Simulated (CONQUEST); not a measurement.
Crystal: TlBr.

```
Tl Br
1.0
     3.98000    0.00000    0.00000
     0.00000    3.98000    0.00000
     0.00000    0.00000    3.98000
Tl Br
1 1
Direct
  0.00000 0.00000 0.00000
  0.50000 0.50000 0.50000
```

Base run:

- Program: CONQUEST 1.3
- Functional: PBE
- Potentials or basis: PseudoDojo NC PBE, SZP, grid cutoff 120 Ha
- k mesh: 5 × 5 × 5
- Occupations: fermi-dirac, width 0.05 eV
- Spin: no spin polarisation

Its results: band gap on the k mesh 2.83 eV, indirect (least direct gap 2.86 eV); pressure 1.4 GPa.

Task: The run is repeated on the same cell with these changes: k mesh from 5 × 5 × 5 to 8 × 8 × 8. What comes out?

Result: Band gap on the k mesh 2.11 eV, direct; pressure 1.4 GPa.

Caveats: the atomic basis is small; spin-orbit coupling is left out, which as a rule narrows the gap of such compounds by several tenths of an eV; the basis of atomic orbitals isn't converged, which shifts pressures, moduli and gaps; an odd mesh through Γ misses points on the zone boundary, where band edges often lie (some runs).

Run times: of two timed runs behind this (PBE single point), the shorter took 14 s of wall time and the longer 25 s, on one thread of Intel Xeon Platinum 8488C (Sapphire Rapids). Launch command: `OMP_NUM_THREADS=1 Conquest`. The hosts were shared with other jobs.
